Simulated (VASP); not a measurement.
# Pt: how does this run end? (self-consistent run)

Pt, Fm-3m (no. 225), 1 atom in the cell. PBE; PAW potentials Pt (PBE set).

INCAR:
```
SYSTEM = Pt
PREC     = Accurate       ! precision mode
ENCUT    = 520            ! plane-wave cutoff, eV
EDIFF    = 1E-7           ! SCF threshold, eV
ISMEAR   = 1              ! smearing method
SIGMA    = 0.1            ! smearing width, eV
LREAL    = .FALSE.        ! projectors in reciprocal space
LASPH    = .FALSE.        ! aspherical terms in the spheres
ALGO     = Normal         ! electronic algorithm
NELM     = 100            ! most SCF steps
ISIF     = 2              ! what is computed and relaxed
LWAVE    = .FALSE.        ! write WAVECAR
LCHARG   = .FALSE.        ! write CHGCAR
LMAXPAW  = -1            
```

KPOINTS:
```
k-points
0
Gamma
  10 10 10
```

POSCAR:
```
Pt
1.0
    0.0000000000      1.9609000000      1.9609000000
    1.9609000000      0.0000000000      1.9609000000
    1.9609000000      1.9609000000      0.0000000000
Pt
1
Direct
    0.0000000000      0.0000000000      0.0000000000
```

Commands:
```
cat potpaw_PBE.64/Pt/POTCAR > POTCAR
mpirun -np 1 vasp_std > vasp.out
```

## Answer

The run ends normally, but its results are wrong: energy higher by 67.3 meV/atom; pressure 10.19 in place of 9.52 GPa.

Cause: too many one-centre terms cut. LMAXPAW = -1 leaves out the one-centre corrections inside the PAW spheres.

Changes that mend it:
```
- LASPH = False
- LMAXPAW = -1
+ LASPH = True
```

The working inputs serve as the yardstick here. Their own meshes and cutoffs needn't be converged.

Wall times: PBE single point (2 runs), 3.6 to 4.2 s each; PBE relaxation, 41 s. They ran on one MPI rank of Intel Xeon 6975P-C (Granite Rapids). The times give a sense of scale, and aren't a controlled comparison. The hosts were shared with other jobs.
